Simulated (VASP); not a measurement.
Wanted: the native input for a VASP 6.6.1 run.

```
Task                   : single point
Functional             : PBEsol
Potentials or basis    : VASP PAW PBE potentials, release 64 (Na_pv, Mg, F)
Cutoff                 : 520 eV
k mesh                 : 6 × 6 × 6
Occupations            : gaussian, width 0.05 eV
Spin                   : no spin polarisation
Dipole correction      : no
Further INCAR settings : ALGO = Normal; EDIFF = 1e-07; NBANDS = 23
```

The structure of NaMgF3 lies in POSCAR:

```
NaMgF3
1.0
    3.5199745950      0.0000000000      0.0000000000
    0.0000000000      3.5199745950      0.0000000000
    0.0000000000      0.0000000000      4.9772440774
Na Mg F
1 1 3
Direct
    0.0000000000      0.0000000000      0.0000000000
    0.5000000000      0.5000000000      0.5000000000
    0.5000000000      0.5000000000      0.0000000000
    0.5000000000      0.0000000000      0.5000000000
    0.0000000000      0.5000000000      0.5000000000
```

The cell comes from a database or a generator and needn't be the stable form of this composition.

The input as run:

INCAR

```
ALGO = Normal
EDIFF = 1E-7
ENCUT = 520
GGA = PS
ISIF = 2
ISMEAR = 0
LASPH = True
LCHARG = False
LREAL = False
LWAVE = False
NBANDS = 23
NELM = 60
PREC = Accurate
SIGMA = 0.05
```

KPOINTS

```
k-points
0
Gamma
  6 6 6
```

Potentials or basis: VASP PAW PBE potentials, release 64 (Na_pv, Mg, F).

Command:

```bash
$ cat potpaw_PBE.64/Na_pv/POTCAR potpaw_PBE.64/Mg/POTCAR potpaw_PBE.64/F/POTCAR > POTCAR
$ mpirun -np 1 vasp_std > vasp.out
```

Results of the run:

```yaml
Pressure: 10.8 GPa
Band_gap_on_the_k_mesh: 5.16 eV, indirect (least direct gap 5.94 eV)
```

Caveat: the PAW data sets were made with another functional, which shifts forces and pressure a little.

It took 38 s on 1 thread of Intel(R) Xeon(R) 6975P-C (Granite Rapids), with other jobs on the host, peak memory 0.19 GiB.
